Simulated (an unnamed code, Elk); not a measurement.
## Core levels of NdSb

```yaml
crystal:
  lattice:
    - [3.80600, 0.00000, 0.00000]
    - [0.00000, 3.80600, 0.00000]
    - [0.00000, 0.00000, 3.12300]
  atoms:
    - { symbol: Nd, position: [0.00000, 0.00000, 0.00000] }
    - { symbol: Sb, position: [0.50000, 0.50000, 0.50000] }
```

Atoms are numbered in the order listed.

The cell comes from COD entry 1526291, which wasn't checked; take it as a given geometry.

Semilocal functionals without a Hubbard term describe localised f shells poorly; where the shell is localised, the real material differs.

Runs of this kind can end on a higher state of the open shell or of the magnetic order, so this needn't be the ground state of the method.

These are results of DFT, PBE, all-electron APW+lo, Dirac cores, scalar-relativistic bands in Elk 11.2.3 with local patches, not measurements.

Numerical set-up: a Γ-centred 8×8×9 k mesh, Fermi–Dirac smearing of 0.0816 eV, R·Kmax = 8 on the mean sphere radius, lmax = 10, spin-polarised from start moments Nd1 up, ending with a cell moment of 3.56 μB; the unnamed code's LAPW agrees with Elk's plain run of this crystal in finding no gap and within 0.2 μB a magnetic atom in the moment (where the two part, Elk's levels and gaps are left out).

Levels are Kohn–Sham eigenvalues in eV below the Fermi level. Cores are solved by the Dirac equation on point nuclei, without Breit or QED terms; the bands are scalar-relativistic. These are initial-state values: measured binding energies are usually larger (except deep s levels of the heaviest atoms), while splittings and shifts carry over better.

Nd1 (sphere radius 2.72 bohr, 58.05 e inside): 1s 43361.3, 2s 7008.6, 2p1/2 6630.0, 2p3/2 6109.9, 3s 1519.63, 3p1/2 1358.04, 3p3/2 1254.23, 3d3/2 973.01, 3d5/2 950.58, 4s 300.74, 4p1/2 239.71, 4p3/2 217.12, 4d3/2 116.81, 4d5/2 112.80

Q: List the core levels of Sb2.

A: 1s 30280.3, 2s 4602.2, 2p1/2 4305.1, 2p3/2 4053.3, 3s 898.39, 3p1/2 776.98, 3p3/2 730.51, 3d3/2 516.21, 3d5/2 506.55, 4s 143.87, 4p1/2 102.83, 4p3/2 94.25.

Q: What are the spin–orbit splittings of the core shells of Nd1?

A: 2p 520.1 eV, 3p 103.8 eV, 3d 22.4 eV, 4p 22.6 eV, 4d 4.0 eV.

Wall times with 2 atoms in the input: unnamed code, 14 min on one thread of Arm Neoverse V2. The hosts were shared with other jobs. The unnamed code was a development build.
